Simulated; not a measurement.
# SiS2 with Ge replacing Si: gradients before and after relaxing the atoms

Start: a supercell of SiS2 (space group Ibam) built from a structure deposited in the COD, with all atoms left at the host's positions.

```
Ge Si S
1.0
    -2.78200    4.77250    8.32800
     5.56400   -9.54500    0.00000
     5.56400    9.54500   -5.55200
Ge Si S
1 11 24
Cartesian
  0.0000 0.0000 4.1640
  2.7820 4.7725 1.3880
  2.7820 -4.7725 6.9400
  5.5640 0.0000 4.1640
  2.7820 -4.7725 1.3880
  5.5640 0.0000 -1.3880
  0.0000 0.0000 1.3880
  2.7820 4.7725 -1.3880
  2.7820 -4.7725 4.1640
  5.5640 0.0000 1.3880
  0.0000 0.0000 6.9400
  2.7820 4.7725 4.1640
  1.1618 1.1282 0.0000
  3.9438 5.9007 -2.7760
  3.9438 -3.6443 2.7760
  6.7258 1.1282 0.0000
  1.1618 1.1282 5.5520
  3.9438 5.9007 2.7760
  1.6202 3.6443 2.7760
  4.4022 8.4168 0.0000
  4.4022 -1.1282 5.5520
  7.1842 3.6443 2.7760
  4.4022 -1.1282 0.0000
  7.1842 3.6443 -2.7760
  7.1842 -3.6443 0.0000
  9.9662 1.1282 -2.7760
  4.4022 1.1282 2.7760
  7.1842 5.9007 0.0000
  1.6202 5.9007 5.5520
  4.4022 10.6732 2.7760
  1.1618 -1.1282 2.7760
  3.9438 3.6443 0.0000
  -1.6202 3.6443 5.5520
  1.1618 8.4168 2.7760
  3.9438 -5.9007 0.0000
  6.7258 -1.1282 -2.7760
```

Atoms are numbered from 1 in the order listed; like atoms form one site, named after its first atom.

The numbers come from a DFT calculation (PBE, plane waves and PAW, scalar-relativistic, 420 eV cutoff, Γ-centred 3×3×2 k-points, Fermi–Dirac smearing 0.01 eV).

The largest force at the start is 1.8 eV/Å. Relaxing the ions at fixed cell moves them by 0.114 Å at most (atom 31, S) and 0.044 Å rms.

| site | atom | moved (Å) | first shell before | first shell after | V_zz before (10²¹ V/m²) | η before |
| --- | --- | --- | --- | --- | --- | --- |
| Ge | 1 | 0.008 | 4 S at 2.13 Å | 4 S at 2.23 Å | -1.28 | 0.46 |
| Si5 | 5 | 0.021 | 4 S at 2.13 Å | 4 S at 2.14 Å | -0.52 | 0.44 |
| Si9 | 9 | 0.008 | 4 S at 2.13 Å | 4 S at 2.14 Å | -0.52 | 0.43 |
| Si10 | 10 | 0.008 | 4 S at 2.13 Å | 4 S at 2.14 Å | -0.52 | 0.43 |
| S13 | 13 | 0.056 | 2 Si at 2.13 Å, angle 81° | 2 Si at 2.14 Å, angle 80° | -12.77 | 0.67 |
| S30 | 30 | 0.042 | 2 Si at 2.13 Å, angle 81° | 2 Si at 2.14 Å, angle 80° | -12.76 | 0.67 |
| S28 | 28 | 0.031 | 2 Si at 2.13 Å, angle 81° | 2 Si at 2.14 Å, angle 80° | -12.84 | 0.67 |
| S15 | 15 | 0.023 | 2 Si at 2.13 Å, angle 81° | 2 Si at 2.14 Å, angle 80° | -12.84 | 0.67 |
| S17 | 17 | 0.101 | 1 Si at 2.13 Å, 1 Ge at 2.13 Å, angle 81° | 1 Si at 2.15 Å, 1 Ge at 2.23 Å, angle 81° | -14.10 | 0.65 |
| S26 | 26 | 0.114 | 1 Si at 2.13 Å, 1 Ge at 2.13 Å, angle 81° | 1 Si at 2.15 Å, 1 Ge at 2.23 Å, angle 81° | -14.10 | 0.65 |

Question: How do the gradients change?

Answer: 

```csv
site,atom,V_zz after,η after,change of V_zz
Ge,1,-1.46,0.44,-0.18
Si5,5,-0.29,0.93,+0.23
Si9,9,-0.29,0.90,+0.23
Si10,10,-0.45,0.61,+0.07
S13,13,-13.13,0.53,-0.36
S30,30,-13.12,0.52,-0.36
S28,28,-13.19,0.52,-0.35
S15,15,-13.17,0.53,-0.33
S17,17,-15.66,0.61,-1.56
S26,26,-15.67,0.61,-1.57
```

The largest change of V_zz is on S26, from -14.10 to -15.67. In per cent, |V_zz| changes by +14 on Ge, -44 to -15 on Si, +3 to +11 on S (all sites that start above 0.5). Where |V_zz| stays above 0.1, η moves most on Si5, from 0.44 to 0.93. The table leaves out 14 of the 24 sites, with |V_zz| up to 13.22; their tensors move by 0.50 at most along any direction. The statements above cover all sites. The host's own positions weren't relaxed first, so part of the change far from the defect can be the host's relaxation.

The defect repeats with the cell of 36 atoms, so it feels its images: sites between two images don't show the values beside a lone defect, and zeros or small values of η there can come from the images' arrangement. S and Si carry a gradient in the pure host already, so the values there aren't the defect's effect alone.
Before: The neighbours have not yet relaxed around the defect (largest force 1.8 eV/Å), so a real crystal will differ.

Run times: of two timed runs behind this (inputs of 36 atoms), the shorter needed 3.7 min of wall time and the longer 11 min, on one thread of Arm Neoverse V1. Launch command: `dft run input.yaml --threads 1 --pin off --max-ram 3072MiB --backend cpu --events-out ev --progress --plain --runs-dir out`. The machines were shared, so the times are rough. The program was a development build.
